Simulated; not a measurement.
A surface is cut from this relaxed crystal of InAs:

```yaml
crystal:
  lattice:
    - [4.29456, 0.00000, 0.00000]
    - [-2.14728, 3.71920, 0.00000]
    - [0.00000, 0.00000, 7.05771]
  atoms:
    - { symbol: In, position: [0.66667, 0.33333, 0.50055] }
    - { symbol: In, position: [0.33333, 0.66667, 0.00055] }
    - { symbol: As, position: [0.66667, 0.33333, 0.87495] }
    - { symbol: As, position: [0.33333, 0.66667, 0.37495] }
```

Miller indices refer to the conventional cell of P6_3mc (No. 186), a = 4.295 Å, b = 4.295 Å, c = 7.058 Å, α = 90.00°, β = 90.00°, γ = 120.00°.

The (101) slab of 16 planes, 12.6 Å thick with 15 Å of vacuum as cut; outer planes In (top) and In (bottom).

All numbers below come from an electronic-structure code, DFT PBEsol, scalar-relativistic, plane waves, PAW. Cutoff 420 eV; k points 8×5×1 on the computed 16-atom cell (Γ-centred); Gaussian smearing, width 0.10 eV; no spin polarisation. A dipole correction removes the field between periodic images along c.

Results for the unrelaxed slab:

| Property | Result |
| --- | --- |
| Surface energy (mean of both faces) | 1.09 J/m² |
| Work function | 4.39 eV (top), 4.29 eV (bottom) |
| Dipole of the slab along +c, per cell | -0.02 e·Å |

The reference crystal is the wurtzite form of InAs, which isn't its usual structure.

Wall-clock times, where recorded: PBEsol cell relaxation (4 atoms), 1.7 min on one thread; PBEsol single point (2 runs, 4 to 16 atoms), 36 s to 6.3 min each on 2 threads. They ran on various AMD EPYC and Intel Xeon processors. This isn't a like-for-like benchmark. The hosts were shared, so the times are rough. The program was a development build.
